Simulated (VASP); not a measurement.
A VASP 6.6.1 single-point calculation on TlBr

INCAR

```
METAGGA = R2SCAN
AMIX = 0.8
NELM = 120
SIGMA = 0.01
PREC = Accurate
ALGO = Normal
ISMEAR = 0
ISIF = 2
ENCUT = 520
EDIFF = 1E-7
LASPH = .TRUE.
LCHARG = .FALSE.
LMAXMIX = 6
LREAL = .FALSE.
LWAVE = .FALSE.
NBANDS = 17
NSW = 0
IBRION = -1
```

KPOINTS

```
KPOINTS created by Atomic Simulation Environment
0
Gamma
6 6 6
0 0 0
```

POSCAR

```
Tl Br
 1.0000000000000000
    -0.0000000000000000    3.3016900214661993    3.3016900214661993
     3.3016900214661993   -0.0000000000000000    3.3016900214661993
     3.3016900214661993    3.3016900214661993   -0.0000000000000000
 Tl  Br
   1   1
Cartesian
  0.0000000000000000 -0.0000000000000000  0.0000000000000000
  3.3016900214661993  3.3016900214661993  3.3016900214661993
```

The recommended PBE PAW datasets give the neutral cell 20 valence electrons.

Command

```
mpirun -np 1 vasp_std
```

Question: Predict the outcome of this run.

Answer: It converged. Results: gap between bands v and c on the k mesh 2.38 eV; least direct gap on the k mesh 2.38 eV; pressure 0.7 GPa. Band v is the last that the valence electrons fill when counted band by band, and c is the next.

OSZICAR

```
N       E                     dE             d eps       ncg     rms          rms(c)
DAV:   1     0.341054052716E+02    0.34105E+02   -0.96637E+03   552   0.102E+03
DAV:   2    -0.692235897317E+02   -0.10333E+03   -0.10016E+03   646   0.225E+02
DAV:   3    -0.736865295203E+02   -0.44629E+01   -0.44527E+01   683   0.406E+01
DAV:   4    -0.737140043036E+02   -0.27475E-01   -0.27471E-01   677   0.372E+00
DAV:   5    -0.737143056224E+02   -0.30132E-03   -0.30132E-03   686   0.382E-01    0.274E+00
DAV:   6    -0.684069254552E+02    0.53074E+01   -0.26755E+00   589   0.129E+01    0.337E+00
DAV:   7    -0.683724280589E+02    0.34497E-01   -0.23962E-01   614   0.370E+00    0.146E+00
DAV:   8    -0.683756864770E+02   -0.32584E-02   -0.37144E-02   651   0.159E+00    0.274E-01
DAV:   9    -0.683754066432E+02    0.27983E-03   -0.22932E-03   659   0.348E-01    0.104E-01
DAV:  10    -0.683754107313E+02   -0.40881E-05   -0.96423E-05   710   0.749E-02    0.198E-02
DAV:  11    -0.683754127375E+02   -0.20062E-05   -0.88278E-06   641   0.213E-02    0.996E-03
DAV:  12    -0.683754119688E+02    0.76866E-06   -0.21745E-06   651   0.118E-02    0.243E-03
DAV:  13    -0.683754119054E+02    0.63459E-07   -0.21073E-07   607   0.353E-03
   1 F= -.68375412E+02 E0= -.68375412E+02  d E =-.991464E-19
```

On sound settings r²SCAN gives a gap of 2.38 eV on its mesh and a pressure of 0.8 GPa for the intended cell.

Time and hardware: the VASP run behind this (2 atoms in its input) took 52 s of wall time on one MPI rank of Intel Xeon Platinum 8488C. The host was shared with other jobs, which can slow a run.
